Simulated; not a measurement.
Crystal: GdP.

```
Gd P
1.0
     0.00000    2.86994    2.86994
     2.86994    0.00000    2.86994
     2.86994    2.86994    0.00000
Gd P
1 1
Direct
  0.00000 0.00000 0.00000
  0.50000 0.50000 0.50000
```

The cell comes from a database or a generator and needn't be the stable form of this composition.

Alike in all runs: program unnamed; functional PBE; potentials or basis built-in PAW; cutoff 420 eV (not typed: the program's choice for these potentials); k mesh 7 × 7 × 7; occupations fermi-dirac, width 0.05 eV.

Starts and where they ended:

```tsv
start	free energy over the lowest (meV/atom)	net moment (μB)	site or absolute moments (μB)	gap
collinear spin, ferromagnetic start of up to 5.2 μB; fixed moment 5.2	951.4	5.20	Gd +6.30; P -0.56	-
collinear spin, ferromagnetic start of up to 3.5 μB; fixed moment 3.5	2351.8	3.50	Gd +4.43; P -0.47	-
collinear spin, ferromagnetic start of up to 8.8 μB; fixed moment 8.8	1136.3	8.80	Gd +7.34; P +0.58	-
collinear spin, ferromagnetic start of up to 1.8 μB; fixed moment 1.8	2922.7	1.80	Gd +1.92; P -0.07	-
collinear spin, ferromagnetic start of up to 7 μB; fixed moment 7	0.0	7.00	Gd +6.94; P -0.07	-
collinear spin, ferromagnetic start of up to 10.5 μB; fixed moment 10.5	2902.0	10.50	Gd +7.72; P +1.20	-
collinear spin, program default start; fixed moment 0	3860.0	0.00	-	-
collinear spin, ferromagnetic start of up to 14 μB; fixed moment 14	9529.2	14.00	Gd +8.31; P +2.78	-
```

All polarised runs hold their moment fixed, so the table maps the energy against it. A still lower state may exist.

Caveats: spin-orbit coupling is left out, which moves the levels of the heavy elements; the total moment is fixed, so each spin has its own Fermi level; without U or exact exchange the f levels are misplaced, which can close gaps and shift moments and volumes; a cell with one magnetic atom can't hold antiferromagnetic order, which such compounds often take (some runs).

Run times: 8 timed runs behind this (PBE single point; inputs of 2 atoms) took 1.6 to 3.1 s of wall time each (median 2.2 s), on 2 threads of Intel Xeon Platinum 8259CL (Skylake/Cascade Lake). Launch command: `dft run input.yaml --threads 2 --pin off --max-ram 5632MiB --backend cpu --events-out ev --progress --plain --runs-dir out`. The hosts were shared, and the program was a development build.
